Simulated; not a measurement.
CuI, DFT, PBE, PAW with the program's default frozen-core files, scalar-relativistic, run on 1 thread of Arm Neoverse V1 on a shared host.

The cell is COD entry 9008867, as deposited and not checked against the literature; nothing was relaxed. The listed cell was then made from it by scaling, straining or moving an atom.

Command: `dft run input.yaml --threads 1 --pin off --max-ram 4096MiB --backend cpu --events-out ev --progress --plain --runs-dir out`

```yaml
crystal:
  lattice:
    - [4.3100002207, -0.0431000022, -0.0431000022]
    - [-2.1923258072, 3.7541196825, -0.0157756957]
    - [-0.0709, -0.0709, 7.09]
  atoms:
    - { symbol: Cu, position: [0.3333333333, 0.6666666667, 0.0] }
    - { symbol: Cu, position: [0.6666666667, 0.3333333333, 0.5] }
    - { symbol: I, position: [0.3333333333, 0.6666666667, 0.385] }
    - { symbol: I, position: [0.6666666667, 0.3333333333, 0.885] }
kpoints:
  mp_grid: { grid: [11, 11, 6] }
scf:
  occupations: { method: fermi_dirac, width: 0.03 }
hamiltonian:
  xc: pbe
  pseudopotentials: { kind: paw }
output:
  forces: true
  stress: true
  eigenvalues: true
  efg: { contact_densities: true }
```

**Question.** How large is the problem that the program sets up?

**Answer.** 364 irreducible k-points, 2221 plane waves at Γ, 44 bands.

**Question.** Estimate the wall time and the peak memory.

**Answer.** 2.9 min of wall time for 8 SCF iterations, with a peak of 1.3 GiB. Times on shared machines scatter by tens of per cent.

**Question.** And the same cell and mesh by all-electron PAW (datasets made for this crystal), asked for forces, stress, eigenvalues, efg, on the same hardware?

**Answer.** 5.6 min, peak memory 2.4 GiB.
